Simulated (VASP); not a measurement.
MgTe: single point with PBE

MgTe:

```
CELL_PARAMETERS angstrom
0.00000 3.11216 3.11216
3.11216 0.00000 3.11216
3.11216 3.11216 0.00000
ATOMIC_POSITIONS crystal
Mg 0.00000 0.00000 0.00000
Te 0.50000 0.50000 0.50000
```

The cell comes from a database or a generator and needn't be the stable form of this composition.

The cell isn't the ideal one: functional PBE, strained and moved within the space group.

| Property | Result |
| --- | --- |
| Program | VASP 6.6.1 |
| Task | single point |
| Functional | PBE |
| Potentials or basis | VASP PAW PBE potentials, release 64 (Mg, Te) |
| Cutoff | 520 eV |
| k mesh | 10 × 10 × 10 |
| Occupations | gaussian, width 0.05 eV |
| Spin | no spin polarisation |
| Dipole correction | no |
| Further INCAR settings | ALGO = Normal; EDIFF = 1e-06; NBANDS = 11 |

- Pressure: -4.4 GPa
- Band gap on the k mesh: 0.34 eV, indirect (least direct gap 1.40 eV)

Levels at points of the mesh, in eV from the valence-band top:
```tsv
k point	band 1	band 2	band 3	band 4	band 5	band 6	band 7	band 8
(0.00, 0.00, 0.00)	-10.74	-0.01	-0.01	-0.01	1.39	6.08	6.08	6.08
(0.50, 0.00, 0.00)	-9.90	-4.16	-0.39	-0.39	3.06	4.38	4.38	5.43
(0.50, 0.50, 0.00)	-9.66	-3.40	-1.49	-1.49	0.34	3.48	9.07	9.07
```

It took 19 s on 1 thread of Intel(R) Xeon(R) Platinum 8488C (Sapphire Rapids), with other jobs on the host, peak memory 0.22 GiB.

Caveat: spin-orbit coupling is left out, which moves the levels of the heavy elements. A k mesh can miss the band edges.
